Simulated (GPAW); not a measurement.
# SmZn (Pm-3m) in GPAW: convergence with plane-wave cutoff (eV)

Aim: find how far plane-wave cutoff (eV) must go before the results for SmZn settle, at LDA. This setting moves, with any that are tied to it; all else stays.

Everything below comes from runs of GPAW 26.7.0. Logs are shortened: lines on timing, memory, paths and dates and some standing lists are left out, and cuts for length are marked. The log counts tension as positive stress, the text compression.

**1. Starting point**

It takes space group Pm-3m (No. 221, cubic). The conventional cell has a = 3.622 Å, b = 3.622 Å, c = 3.622 Å, α = 90.00°, β = 90.00°, γ = 90.00°. Around Sm (site symmetry m-3m) lie 8 Zn at 3.14 Å. Zn (site symmetry m-3m) is surrounded by 8 Sm at 3.14 Å.

**2. With plane-wave cutoff (eV) 300**

Contents of run.py:

```python
from ase.dft.bandgap import bandgap
from ase.io import read, write
from ase.units import GPa
from gpaw import GPAW, PW

atoms = read('POSCAR')
atoms.set_initial_magnetic_moments([5.0, 0.0])

calc = GPAW(mode=PW(300),
            xc='LDA',
            kpts={'size': (6, 6, 6), 'gamma': True},
            occupations={'name': 'fermi-dirac', 'width': 0.05},
            nbands=28,
            convergence={'density': 1e-05, 'energy': 1e-05},
            maxiter=100,
            txt='gpaw.txt')
atoms.calc = calc
energy = atoms.get_potential_energy()
forces = atoms.get_forces()
stress = atoms.get_stress()
calc.write('gs.gpw')
write('result.traj', atoms)
print(f'Energy: {energy:.6f} eV')
print('Forces (eV/A):')
print(forces.round(4))
print('Stress (GPa):', (stress / GPa).round(3))
print('Moments:', calc.get_magnetic_moments().round(3))
print('Fermi level:', round(calc.get_fermi_level(), 4), 'eV')
print(f'Gap: {bandgap(calc)[0]:.4f} eV, direct: {bandgap(calc, direct=True)[0]:.4f} eV')
```

Contents of POSCAR:

```
SmZn
1.0
    3.6220000000      0.0000000000      0.0000000000
    0.0000000000      3.6220000000      0.0000000000
    0.0000000000      0.0000000000      3.6220000000
Sm Zn
1 1
Direct
    0.0000000000      0.0000000000      0.0000000000
    0.5000000000      0.5000000000      0.5000000000
```

Potentials or basis: the program's PAW data sets (release 1.2.1) made for this functional, pw.

On the command line:

```bash
OMP_NUM_THREADS=1 python run.py
```

Run time: 16 s. Hardware: 1 thread of Arm Neoverse V2, shared host; peak memory 0.16 GiB.

What came out:

```
Free energy            : -10.3577 eV
Pressure               : -4.1 GPa
Band gap on the k mesh : none (metal or under the smearing width)
Net moment             : 5.93 μB per cell
Site moments           : Sm +5.46; Zn +0.02 μB
```

**3. With plane-wave cutoff (eV) 350**

run.py, as its differences from that of step 2:

```diff
@@ -8,3 +8,3 @@
 
-calc = GPAW(mode=PW(300),
+calc = GPAW(mode=PW(350),
             xc='LDA',
```

POSCAR is that of step 2.

Potentials or basis: the program's PAW data sets (release 1.2.1) made for this functional, pw.

On the command line:

```bash
OMP_NUM_THREADS=1 python run.py
```

Wall time 17 s (1 thread of Arm Neoverse V2, shared host); peak memory 0.16 GiB.

Results:

* Free energy: -10.5081 eV
* Pressure: -4.3 GPa
* Band gap on the k mesh: none (metal or under the smearing width)
* Net moment: 5.93 μB per cell
* Site moments: Sm +5.48; Zn +0.02 μB

**4. With plane-wave cutoff (eV) 400**

run.py, as its differences from that of step 3:

```diff
@@ -8,3 +8,3 @@
 
-calc = GPAW(mode=PW(350),
+calc = GPAW(mode=PW(400),
             xc='LDA',
```

POSCAR is that of step 3.

On the command line:

```bash
OMP_NUM_THREADS=1 python run.py
```

Wall time 26 s (1 thread of Arm Neoverse V2, shared host); peak memory 0.17 GiB.

Results:

```
Free energy            : -10.6505 eV
Pressure               : -4.0 GPa
Band gap on the k mesh : none (metal or under the smearing width)
Net moment             : 5.94 μB per cell
Site moments           : Sm +5.49; Zn +0.02 μB
```

**5. With plane-wave cutoff (eV) 500**

run.py, as its differences from that of step 4:

```diff
@@ -8,3 +8,3 @@
 
-calc = GPAW(mode=PW(400),
+calc = GPAW(mode=PW(500),
             xc='LDA',
```

POSCAR is that of step 4.

On the command line:

```bash
OMP_NUM_THREADS=1 python run.py
```

Run time: 26 s. Hardware: 1 thread of Arm Neoverse V2, shared host; peak memory 0.18 GiB.

What came out:

```yaml
Free_energy: -10.7787 eV
Pressure: -2.2 GPa
Band_gap_on_the_k_mesh: none (metal or under the smearing width)
Net_moment: 5.94 μB per cell
Site_moments: Sm +5.50; Zn +0.02 μB
```

**6. With plane-wave cutoff (eV) 600**

run.py, as its differences from that of step 5:

```diff
@@ -8,3 +8,3 @@
 
-calc = GPAW(mode=PW(500),
+calc = GPAW(mode=PW(600),
             xc='LDA',
```

POSCAR is that of step 5.

Potentials or basis: the program's PAW data sets (release 1.2.1) made for this functional, pw.

On the command line:

```bash
OMP_NUM_THREADS=1 python run.py
```

Run time: 40 s. Hardware: 1 thread of Arm Neoverse V2, shared host; peak memory 0.2 GiB.

The run converged. Its results:

- Free energy: -10.7898 eV
- Pressure: -1.8 GPa
- Band gap on the k mesh: none (metal or under the smearing width)
- Net moment: 5.94 μB per cell
- Site moments: Sm +5.50; Zn +0.02 μB

**7. With plane-wave cutoff (eV) 700**

run.py, as its differences from that of step 6:

```diff
@@ -8,3 +8,3 @@
 
-calc = GPAW(mode=PW(600),
+calc = GPAW(mode=PW(700),
             xc='LDA',
```

POSCAR is that of step 6.

On the command line:

```bash
OMP_NUM_THREADS=1 python run.py
```

It took 48 s on 1 thread of Arm Neoverse V2, shared host; peak memory 0.22 GiB.

The run converged. Its results:

| Quantity | Value |
| --- | --- |
| Free energy | -10.8021 eV |
| Pressure | -1.9 GPa |
| Band gap on the k mesh | none (metal or under the smearing width) |
| Net moment | 5.94 μB per cell |
| Site moments | Sm +5.50; Zn +0.02 μB |

**8. With plane-wave cutoff (eV) 800**

run.py, as its differences from that of step 7:

```diff
@@ -8,3 +8,3 @@
 
-calc = GPAW(mode=PW(700),
+calc = GPAW(mode=PW(800),
             xc='LDA',
```

POSCAR is that of step 7.

On the command line:

```bash
OMP_NUM_THREADS=1 python run.py
```

Wall time 51 s (1 thread of Arm Neoverse V2, shared host); peak memory 0.23 GiB.

The run converged. Its results:

```yaml
Free_energy: -10.8096 eV
Pressure: -1.8 GPa
Band_gap_on_the_k_mesh: none (metal or under the smearing width)
Net_moment: 5.94 μB per cell
Site_moments: Sm +5.50; Zn +0.02 μB
```

**9. With plane-wave cutoff (eV) 1000**

run.py, as its differences from that of step 8:

```diff
@@ -8,3 +8,3 @@
 
-calc = GPAW(mode=PW(800),
+calc = GPAW(mode=PW(1000),
             xc='LDA',
```

POSCAR is that of step 8.

Potentials or basis: the program's PAW data sets (release 1.2.1) made for this functional, pw.

On the command line:

```bash
OMP_NUM_THREADS=1 python run.py
```

Wall time 73 s (1 thread of Arm Neoverse V2, shared host); peak memory 0.27 GiB.

The run converged. Its results:

- Free energy: -10.8120 eV
- Pressure: -1.8 GPa
- Band gap on the k mesh: none (metal or under the smearing width)
- Net moment: 5.94 μB per cell
- Site moments: Sm +5.50; Zn +0.02 μB

**10. With plane-wave cutoff (eV) 1200**

run.py, as its differences from that of step 9:

```diff
@@ -8,3 +8,3 @@
 
-calc = GPAW(mode=PW(1000),
+calc = GPAW(mode=PW(1200),
             xc='LDA',
```

POSCAR is that of step 9.

Potentials or basis: the program's PAW data sets (release 1.2.1) made for this functional, pw.

On the command line:

```bash
OMP_NUM_THREADS=1 python run.py
```

gpaw.txt:

```text
__  _  _
 | _ |_)|_||  |
 |__||  | ||/\| - 26.7.0

Input parameters:
  mode=PW(ecut=1200.0),
  convergence={'density': 1e-05, 'energy': 1e-05},
  kpts=MonkhorstPack(size=(6, 6, 6), gamma=True),
  maxiter=100,
  nbands=28,
  occupations=Occupations(name='fermi-dirac', width=0.05),
  xc=XC(name='LDA')

Diagonalizing LCAO Hamiltonian
Converting LCAO to pw mode
   .--------.
  /|        |
 * |        |
 | |  Zn    |
 | .--------.
 |/        /
 Sm-------*

Atoms  # Å, Bohr magnetons
|   | symbol |        x |        y |        z |    initial magnetic moments |
|---|--------|----------|----------|----------|-----------------------------|
| 0 |     Sm | 0.000000 | 0.000000 | 0.000000 | ( 0.0000,  0.0000,  5.0000) |
| 1 |     Zn | 1.811000 | 1.811000 | 1.811000 | ( 0.0000,  0.0000,  0.0000) |

Unit cell  # Å
| periodic |        x |        y |        z |  lengths |    angles |
|----------|----------|----------|----------|----------|-----------|
|      yes | 3.622000 | 0.000000 | 0.000000 | 3.622000 | 90.000000 |
|      yes | 0.000000 | 3.622000 | 0.000000 | 3.622000 | 90.000000 |
|      yes | 0.000000 | 0.000000 | 3.622000 | 3.622000 | 90.000000 |

Number of symmetries: 48
Symmetry operations  # r_c * U_cc + t_c -> r_c
|    | kind |            matrix            |
|----|------|------------------------------|
|  0 |  E   |  1, 0, 0,  0, 1, 0,  0, 0, 1 |
|  1 |  σ   |  1, 0, 0,  0, 1, 0,  0, 0,-1 |
|  2 |  σ   |  1, 0, 0,  0, 0, 1,  0, 1, 0 |
|  3 |  C4  |  1, 0, 0,  0, 0, 1,  0,-1, 0 |
|  4 |  C4  |  1, 0, 0,  0, 0,-1,  0, 1, 0 |
|  5 |  σ   |  1, 0, 0,  0, 0,-1,  0,-1, 0 |
|  6 |  σ   |  1, 0, 0,  0,-1, 0,  0, 0, 1 |
|  7 |  C2  |  1, 0, 0,  0,-1, 0,  0, 0,-1 |
|  8 |  σ   |  0, 1, 0,  1, 0, 0,  0, 0, 1 |
|  9 |  C2  |  0, 1, 0,  1, 0, 0,  0, 0,-1 |
| 10 |  C3  |  0, 1, 0,  0, 0, 1,  1, 0, 0 |
| 11 |  S6  |  0, 1, 0,  0, 0, 1, -1, 0, 0 |
| 12 |  S6  |  0, 1, 0,  0, 0,-1,  1, 0, 0 |
| 13 |  C3  |  0, 1, 0,  0, 0,-1, -1, 0, 0 |
| 14 |  C4  |  0, 1, 0, -1, 0, 0,  0, 0, 1 |
| 15 |  S4  |  0, 1, 0, -1, 0, 0,  0, 0,-1 |
| 16 |  C3  |  0, 0, 1,  1, 0, 0,  0, 1, 0 |
| 17 |  S6  |  0, 0, 1,  1, 0, 0,  0,-1, 0 |
| 18 |  σ   |  0, 0, 1,  0, 1, 0,  1, 0, 0 |
| 19 |  C4  |  0, 0, 1,  0, 1, 0, -1, 0, 0 |
| 20 |  C2  |  0, 0, 1,  0,-1, 0,  1, 0, 0 |
| 21 |  S4  |  0, 0, 1,  0,-1, 0, -1, 0, 0 |
| 22 |  S6  |  0, 0, 1, -1, 0, 0,  0, 1, 0 |
| 23 |  C3  |  0, 0, 1, -1, 0, 0,  0,-1, 0 |
| 24 |  S6  |  0, 0,-1,  1, 0, 0,  0, 1, 0 |
| 25 |  C3  |  0, 0,-1,  1, 0, 0,  0,-1, 0 |
| 26 |  C4  |  0, 0,-1,  0, 1, 0,  1, 0, 0 |
| 27 |  σ   |  0, 0,-1,  0, 1, 0, -1, 0, 0 |
| 28 |  S4  |  0, 0,-1,  0,-1, 0,  1, 0, 0 |
| 29 |  C2  |  0, 0,-1,  0,-1, 0, -1, 0, 0 |
| 30 |  C3  |  0, 0,-1, -1, 0, 0,  0, 1, 0 |
| 31 |  S6  |  0, 0,-1, -1, 0, 0,  0,-1, 0 |
| 32 |  C4  |  0,-1, 0,  1, 0, 0,  0, 0, 1 |
| 33 |  S4  |  0,-1, 0,  1, 0, 0,  0, 0,-1 |
| 34 |  S6  |  0,-1, 0,  0, 0, 1,  1, 0, 0 |
| 35 |  C3  |  0,-1, 0,  0, 0, 1, -1, 0, 0 |
| 36 |  C3  |  0,-1, 0,  0, 0,-1,  1, 0, 0 |
| 37 |  S6  |  0,-1, 0,  0, 0,-1, -1, 0, 0 |
| 38 |  σ   |  0,-1, 0, -1, 0, 0,  0, 0, 1 |
[... 102 lines left out ...]
    |   3d | 10.000 |     -10.426 |    1.180 |
    |    s |        |      20.994 |    1.286 |
    |    p |        |      25.981 |    1.270 |
    |    d |        |      16.786 |    1.180 |

    Using partial waves for Zn as LCAO basis

Reference energy: -332329.350795  # eV

eigensolver:
  PPCG
  Converge bands: occupied
  niter=2

density mixing:
  MSR1-Mixer
  Pratt-step length: 0.05
  Maximum mixing coefficient: 0.75
  Old densities: 10
  SVD Regularization: 0.005
  Good broyden scale: 1.0
  Trust region scale: 1.0
  Backstep threshold: 4.0
  History deletion threshold: 6.0
  Fourier metric: weight=20.0, sigma=0.015

occupation numbers:
  Fermi-Dirac:
    width: 0.0500  # eV

poisson solver:
  ecut: 9600.0  # eV

xc functional:
  name: None

convergence criteria:
- Maximum integral of absolute [dens]ity change: 1e-05 electrons / valence electron
- Maximum [total energy] change in last 3 cyles: 1e-05 eV / valence electron
- Maximum integral of absolute [eigenst]ate change: 4e-08 eV^2 / valence electron
maximum number of iterations: 100

SCF iterations
|iter     | |      energy | eigst |  dens |  magmom |
|---------|-|-------------|-------|-------|---------|
|iter:   1| |  -15.884370 | +0.04 |       |  +5.0089|
|iter:   2| |  -10.863086 | -0.86 | -0.46 |  +4.8868|
|iter:   3| |  -10.786825 | -2.74 | -1.15 |  +4.9332|
|iter:   4| |  -10.711292 | -1.92 | -1.24 |  +5.1341|
|iter:   5| |  -10.748548 | -1.95 | -1.36 |  +5.3903|
|iter:   6| |  -10.778826 | -3.43 | -1.56 |  +5.6622|
|iter:   7| |  -10.762335 | -2.63 | -1.70 |  +5.8848|
|iter:   8| |  -10.762255 | -4.30 | -2.44 |  +5.9046|
|iter:   9| |  -10.762185c| -5.18 | -2.67 |  +5.9286|
|iter:  10| |  -10.762155c| -6.58 | -3.32 |  +5.9331|
|iter:  11| |  -10.762155c| -7.29 | -3.72 |  +5.9373|
|iter:  12| |  -10.762154c| -8.02c| -4.44 |  +5.9381|
|iter:  13| |  -10.762157c| -7.64c| -4.71 |  +5.9382|
|iter:  14| |  -10.762157c| -9.06c| -5.47c|  +5.9383|

Converged in 14 steps
Energy contributions relative to reference atoms: (reference = -332329.350795)

Energy contributions:
  Kinetic:         -15.288894
  Coulomb:          15.864750
  Zero:              0.582124
  External:          0.000000
  Xc:              -11.867953
  Entropy:          -0.104368
  Spinorbit:         0.000000
  ----------------------------
  Free energy:     -10.814341
  Extrapolated:    -10.762157

dipole moment: (-20.722481, -20.722481, -20.722481)  # |e|*Ang

Total magnetic moment: (0.000000, 0.000000, 5.938315)

Local magnetic moments
|        x |        y |        z |
|----------|----------|----------|
| 0.000000 | 0.000000 | 5.500739 |  # Sm   0
| 0.000000 | 0.000000 | 0.018470 |  # Zn   1

Fermi level: 7.911
Eigenvalues  # (at kpt = [0.000, 0.000, 0.000])
| band index |      eig [eV] | occ [0-1] |      eig [eV] | occ [0-1] |
|------------|---------------|-----------|---------------|-----------|
|          0 |       -31.871 |     1.000 |       -29.420 |     1.000 |
|        ... |               |           |               |           |
|          6 |         0.875 |     1.000 |         0.886 |     1.000 |
|          7 |         0.875 |     1.000 |         0.886 |     1.000 |
|          8 |         0.875 |     1.000 |         0.886 |     1.000 |
|          9 |         1.134 |     1.000 |         1.434 |     1.000 |
|         10 |         7.716 |     0.980 |         8.604 |     0.000 |
|         11 |         7.716 |     0.980 |         8.604 |     0.000 |
|         12 |         7.716 |     0.980 |        11.068 |     0.000 |
|         13 |         7.750 |     0.961 |        11.068 |     0.000 |
|         14 |         7.750 |     0.961 |        11.068 |     0.000 |
|         15 |         7.750 |     0.961 |        11.337 |     0.000 |
|         16 |         7.883 |     0.636 |        11.337 |     0.000 |
|         17 |         7.945 |     0.335 |        11.337 |     0.000 |
|         18 |         7.945 |     0.335 |        11.582 |     0.000 |
|         19 |        13.015 |     0.000 |        13.798 |     0.000 |
|         20 |        13.015 |     0.000 |        13.798 |     0.000 |
|        ... |               |           |               |           |
|         27 |        20.267 |     0.000 |        20.697 |     0.000 |

No gap
No difference between direct/indirect transitions

Forces  # eV/Ang
|        x |        y |        z |
|----------|----------|----------|
| -0.00000 | -0.00000 | -0.00000 |  # Sm   0
| -0.00000 | -0.00000 | -0.00000 |  # Zn   1

Stress tensor  # eV/Ang^3
|         x |         y |        z |
|-----------|-----------|----------|
|  0.010795 | -0.000000 | 0.000000 |
| -0.000000 |  0.010795 | 0.000000 |
|  0.000000 |  0.000000 | 0.010795 |

# Writing to gs.gpw (mode='')
```

stdout:

```text
Energy: -10.762157 eV
Forces (eV/A):
[[-0. -0. -0.]
 [-0. -0. -0.]]
Stress (GPa): [ 1.73  1.73  1.73  0.    0.   -0.  ]
Moments: [5.501 0.018]
Fermi level: 7.9108 eV
Gap: 0.0000 eV, direct: 0.0000 eV
```

Wall time 97 s (1 thread of Arm Neoverse V2, shared host); peak memory 0.32 GiB.

What came out:

| Quantity | Value |
| --- | --- |
| Free energy | -10.8143 eV |
| Pressure | -1.7 GPa |
| Band gap on the k mesh | none (metal or under the smearing width) |
| Net moment | 5.94 μB per cell |
| Site moments | Sm +5.50; Zn +0.02 μB |

**11. The series at a glance**

| plane-wave cutoff (eV) | energy less the tightest run, at zero smearing (meV/atom) | pressure (GPa) | largest site moment (μB) | SCF cycles | CPU time (s) | peak memory (GiB) |
| --- | --- | --- | --- | --- | --- | --- |
| 300 | 228.44 | -4.06 | 5.46 | 14 | 16 | 0.16 |
| 350 | 153.25 | -4.32 | 5.48 | 14 | 17 | 0.16 |
| 400 | 81.83 | -3.98 | 5.49 | 14 | 26 | 0.17 |
| 500 | 17.81 | -2.16 | 5.50 | 14 | 26 | 0.18 |
| 600 | 12.29 | -1.85 | 5.50 | 14 | 40 | 0.2 |
| 700 | 6.10 | -1.94 | 5.50 | 14 | 48 | 0.22 |
| 800 | 2.38 | -1.77 | 5.50 | 14 | 51 | 0.23 |
| 1000 | 1.16 | -1.78 | 5.50 | 14 | 73 | 0.27 |
| 1200 | 0.00 | -1.73 | 5.50 | 14 | 97 | 0.32 |

Against the tightest run, the pressure stays within 0.1 GPa from 800 on; the largest site moment stays within 0.02 μB from 400 on. Not settled before the last step: the energy (to 1 meV/atom). The tightest run that finished is the yardstick and may itself not be fully converged.

Caveats: one-centre terms of the f shell are cut off; the magnetic or orbital state may not be the lowest; spin-orbit coupling is left out, which moves the levels of the heavy elements; without U or exact exchange the f levels are misplaced, which can close gaps and shift moments and volumes.
